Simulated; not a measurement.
The system is FePbO3.

```
CELL_PARAMETERS angstrom
3.94754 0.00000 0.00000
0.00000 3.94754 0.00000
0.00000 0.00000 3.94754
ATOMIC_POSITIONS crystal
Pb 0.00000 0.00000 0.00000
Fe 0.50000 0.50000 0.50000
O 0.00000 0.50000 0.50000
O 0.50000 0.00000 0.50000
O 0.50000 0.50000 0.00000
```

Measurements of this composition are mostly on another form, of space group No. 63.

* Program: an electronic-structure code
* Task: relaxation of cell and atoms
* Functional: r2SCAN
* Potentials or basis: built-in PAW
* Cutoff: 500 eV (not typed: the program's choice for these potentials)
* k mesh: 7 × 7 × 7
* Occupations: fermi-dirac, width 0.05 eV
* Spin: collinear spin, ferromagnetic start
* Starting moments: [0.0, 3.0, 0.0, 0.0, 0.0] μB

At the start: volume 12.30 Å³/atom.

**Question.** How do energy, volume and symmetry change on relaxing?

**Answer.** It ends after 5 steps and the volume is 11.54 Å³/atom (-6.2 %); space group Pm-3m (No. 221, to 0.05 Å); moment 3.98 μB per cell.

The path:
| step | energy change (eV) | largest force (eV/Å) | volume (Å³) |
| --- | --- | --- | --- |
| 1 | 0.0000 | 0.0000 | 61.51 |
| 2 | -0.1211 | 0.0000 | 58.32 |
| 3 | -0.1252 | 0.0000 | 57.63 |
| 4 | -0.1252 | 0.0000 | 57.68 |
| 5 | -0.1223 | 0.0000 | 57.68 |

Final structure:
```yaml
crystal:
  lattice:
    - [3.86385, 0.00000, 0.00000]
    - [0.00000, 3.86385, 0.00000]
    - [0.00000, 0.00000, 3.86385]
  atoms:
    - { symbol: Pb, position: [0.00000, 0.00000, 0.00000] }
    - { symbol: Fe, position: [0.50000, 0.50000, 0.50000] }
    - { symbol: O, position: [0.00000, 0.50000, 0.50000] }
    - { symbol: O, position: [0.50000, 0.00000, 0.50000] }
    - { symbol: O, position: [0.50000, 0.50000, 0.00000] }
```

Caveat: the magnetic or orbital state may not be the lowest; the plane-wave basis is chosen anew once the cell has moved, so the energies of steps on either side of that aren't comparable; a cell with one magnetic atom can't hold antiferromagnetic order, which such compounds often take; the PAW data sets come from PBE, with cores solved anew for the run's functional, which leaves a small shift of forces and pressure.

Time and hardware: the r2SCAN cell relaxation behind this (5 atoms in its input) took 47 s on 2 threads of Intel Xeon Platinum 8259CL (Skylake/Cascade Lake), with a peak memory of 0.61 GiB. Command: `dft run input.yaml --threads 2 --pin off --max-ram 5632MiB --backend cpu --events-out ev --progress --plain --runs-dir out`. The host was shared with other jobs. The program was a development build.
